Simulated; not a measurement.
TlBr:

```
CELL_PARAMETERS angstrom
3.98000 0.00000 0.00000
0.00000 3.98000 0.00000
0.00000 0.00000 3.98000
ATOMIC_POSITIONS crystal
Tl 0.00000 0.00000 0.00000
Br 0.50000 0.50000 0.50000
```

- Program: an electronic-structure code
- Task: relaxation of cell and atoms
- Functional: revPBE
- Dispersion: D3(BJ)
- Potentials or basis: built-in PAW
- Cutoff: 420 eV (not typed: the program's choice for these potentials)
- k mesh: 7 × 7 × 7
- Occupations: fermi-dirac, width 0.05 eV
- Spin: no spin polarisation

At the start: volume 31.52 Å³/atom.

**Question.** How do energy, volume and symmetry change on relaxing?

**Answer.** It ends after 7 steps and the volume is 39.65 Å³/atom (+25.8 %); space group Pm-3m (No. 221, to 0.05 Å).

The path:
| step | energy change (eV) | largest force (eV/Å) | volume (Å³) |
| --- | --- | --- | --- |
| 1 | 0.0000 | 0.0000 | 63.04 |
| 2 | -0.0017 | 0.0000 | 63.71 |
| 3 | -0.0802 | 0.0000 | 68.57 |
| 4 | -0.1603 | 0.0000 | 78.79 |
| 5 | -0.1615 | 0.0000 | 79.38 |
| 6 | -0.1615 | 0.0000 | 79.31 |
| 7 | -0.1629 | 0.0000 | 79.31 |

Final structure:
```cif
data_structure
_symmetry_space_group_name_H-M 'P 1'
_symmetry_Int_Tables_number 1
_cell_length_a 4.2964
_cell_length_b 4.2964
_cell_length_c 4.2964
_cell_angle_alpha 90.000
_cell_angle_beta 90.000
_cell_angle_gamma 90.000
_cell_volume 79.31
loop_
_atom_site_label
_atom_site_type_symbol
_atom_site_fract_x
_atom_site_fract_y
_atom_site_fract_z
_atom_site_occupancy
Tl1 Tl 0.00000 0.00000 0.00000 1
Br1 Br 0.50000 0.50000 0.50000 1
```

Caveat: the volume moved by over 15 %; the plane-wave basis is chosen anew once the cell has moved, so the energies of steps on either side of that aren't comparable; the volume moved by +26 % from the deposited cell, more than functionals usually miss; the PAW data sets come from PBE, with cores solved anew for the run's functional, which leaves a small shift of forces and pressure.

Cost: the revPBE+D3(BJ) cell relaxation behind this (2 atoms in its input) needed 28 s (wall time) on 2 threads of Intel Xeon at 2.5 GHz (Skylake/Cascade Lake), with a peak memory of 0.36 GiB. Launch command: `dft run input.yaml --threads 2 --pin off --max-ram 5632MiB --backend cpu --events-out ev --progress --plain --runs-dir out`. The host was shared, so the time is rough. The program was a development build.
